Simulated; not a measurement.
**K3SnHF8: Field gradients at the nuclei**

The cell is an entry of the Crystallography Open Database (COD).

Space group C2/c (No. 15); a = 8.7630, b = 14.0700, c = 6.8280 Å, β = 93.08°.

| site | Wyckoff | site symmetry | x | y | z |
| --- | --- | --- | --- | --- | --- |
| K1 | 8f | 1 | 0.2210 | 0.0990 | 0.7800 |
| K5 | 4e | 2 | 0.5000 | 0.8440 | 0.7500 |
| Sn | 4e | 2 | 0.5000 | 0.6760 | 0.2500 |
| H | 4b | -1 | 0.5000 | 0.0000 | 0.0000 |
| F11 | 4e | 2 | 0.5000 | 0.5360 | 0.2500 |
| F13 | 8f | 1 | 0.5430 | 0.6770 | 0.5490 |
| F17 | 8f | 1 | 0.3780 | 0.0160 | 0.4780 |
| F21 | 4e | 2 | 0.5000 | 0.8220 | 0.2500 |
| F23 | 8f | 1 | 0.2180 | 0.1800 | 0.1940 |

One atom of each set is listed; the run and its k-mesh use a cell of 26 atoms with edges of 8.29, 8.29, 6.83 Å.

Computed with an electronic-structure code: DFT, PBE, plane waves and PAW, scalar-relativistic, 420 eV cutoff, Γ-centred 3×3×4 k-points, Fermi–Dirac smearing 0.02 eV.

Conventions: |V_zz| ≥ |V_yy| ≥ |V_xx|, η = (V_xx − V_yy)/V_zz, C_Q = eQV_zz/h.

K-41: I = 3/2, Q = 73.40 mb; ²H: I = 1, Q = 2.858 mb. Q values from Pyykkö, Mol. Phys. 116, 1328 (2018).

| site | atoms | first shell | V_xx, V_yy, V_zz (10²¹ V/m²) | η | C_Q (MHz) |
| --- | --- | --- | --- | --- | --- |
| K1 | 4 | 2 F at 2.42–2.48 Å; also 6 F at 2.70–3.16 Å | 1.12, 2.33, -3.44 | 0.35 | -6.11 |
| K5 | 2 | 6 F at 2.50–2.76 Å | 0.12, 2.34, -2.47 | 0.90 | -4.38 |
| Sn | 2 | 6 F at 1.97–2.06 Å | -1.20, -5.20, 6.40 | 0.62 | – |
| H | 2 | 2 F at 1.09 Å, angle 180° | -0.73, -0.89, 1.62 | 0.10 | 0.112 |
| F11 | 2 | 1 Sn at 1.97 Å; also 2 K at 2.71 Å | -5.82, -6.47, 12.29 | 0.05 | – |
| F13 | 4 | 1 Sn at 2.06 Å, 1 K at 2.42 Å; also 2 K at 2.76–2.87 Å | -5.37, -5.64, 11.01 | 0.02 | – |
| F17 | 4 | 1 H at 1.09 Å; also 4 K at 2.48–3.20 Å | -3.90, -5.30, 9.21 | 0.15 | – |
| F21 | 2 | 1 Sn at 2.05 Å; also 2 K at 2.70 Å | -5.54, -5.98, 11.52 | 0.04 | – |
| F23 | 4 | 1 Sn at 1.97 Å; also 3 K at 2.50–3.16 Å | -5.65, -6.39, 12.04 | 0.06 | – |

At F11, F21 and F23 V_zz points along its bond to Sn (within 3°) in each case. At K1 and H V_zz points along the line of its two bonds (within 11°) in each case. At F13 V_zz points along the shorter of its two bonds, to Sn (within 3°).

Sn, F have no stable isotope with a ground-state quadrupole moment in the table, so no C_Q is given.

At this cell the principal stresses reach 7 GPa in size with PBE, which can matter for small gradients. The largest force is 1.5 eV/Å, so the atoms aren't at the calculated equilibrium and relaxing them would move these values. Without spin–orbit coupling (the program notes it for Sn) the gradients can shift by some per cent, and by up to a factor of two, as the program warns.

The run behind this (26 atoms in its input) took 74 s on one thread of Arm Neoverse V2. Command: `dft run input.yaml --threads 1 --pin off --max-ram 3072MiB --backend cpu --events-out ev --progress --plain --runs-dir out`. The host was shared, so the time is rough. The program was a development build.
